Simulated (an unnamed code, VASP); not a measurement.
**One calculation of AgCl, two programs**

The input INCAR:

```
ALGO = Normal ; EDIFF = 1E-7
ENCUT = 520 ; ISIF = 2
ISMEAR = 0 ; LASPH = T
LCHARG = F ; LREAL = F
LWAVE = F ; NBANDS = 16
NELM = 100 ; PREC = Accurate
SIGMA = 0.02
```

File KPOINTS:

```
k-points
0
Gamma
  8 8 8
```

POSCAR

```
AgCl
1.0
    0.0000000000      2.8451409740      2.8451409740
    2.8451409740      0.0000000000      2.8451409740
    2.8451409740      2.8451409740      0.0000000000
Ag Cl
1 1
Direct
    0.5000000000      0.5000000000      0.5000000000
    0.0000000000      0.0000000000      0.0000000000
```

Input for the unnamed code:

```yaml
crystal:
  lattice:
    - [0.0, 2.845140974, 2.845140974]
    - [2.845140974, 0.0, 2.845140974]
    - [2.845140974, 2.845140974, 0.0]
  atoms:
    - { symbol: Ag, position: [0.5, 0.5, 0.5] }
    - { symbol: Cl, position: [0.0, 0.0, 0.0] }
basis:
  ecutwfc: 420
kpoints:
  mp_grid: { grid: [8, 8, 8] }
hamiltonian:
  xc: lda
scf:
  occupations: { method: gaussian, width: 0.02 }
output:
  forces: true
  stress: true
  eigenvalues: true
  populations: true
```

Alike in both runs: task single point; functional LDA; k mesh 8 × 8 × 8; occupations gaussian, width 0.02 eV; no spin polarisation.

```csv
,VASP,unnamed code
version,VASP 6.6.1,unnamed code
potentials or method,"VASP PAW LDA potentials, release 64 (Ag, Cl)","scalar-relativistic, plane waves, PAW"
plane-wave cutoff (eV),520,420
valence electrons in the cell,18,26
```

The unnamed code gave:

| Item | Value |
| --- | --- |
| gap on the k mesh at the Fermi level (eV) | 0.64 |
| least direct gap on the mesh (eV) | 2.64 |
| pressure (GPa) | -7.9 |

**Question.** What did VASP give for the same quantities?

**Answer.** gap on the k mesh at the Fermi level (eV): 0.66; least direct gap on the mesh (eV): 2.66; pressure (GPa): -7.9.

The two sets of potentials don't hold the same shells in valence.

A k mesh can miss the band edges.

Run times:

|  | unnamed code | VASP |
| --- | --- | --- |
| wall time | 3.6 s | not given |
| run on | 1 thread | 1 core |
| processor | not recorded | Intel Xeon Platinum 8259CL (Skylake/Cascade Lake) |
| launch command | `dft run input.yaml --threads 1 --pin off --max-ram 1331MiB --backend cpu --events-out ev --progress --plain --runs-dir out` | `mpirun -np 1 vasp_std > vasp.out` |

Each run was timed once on a shared host, so it is rough. A run may also have computed things that aren't shown. The unnamed code was a development build. These times show the scale of the cost.
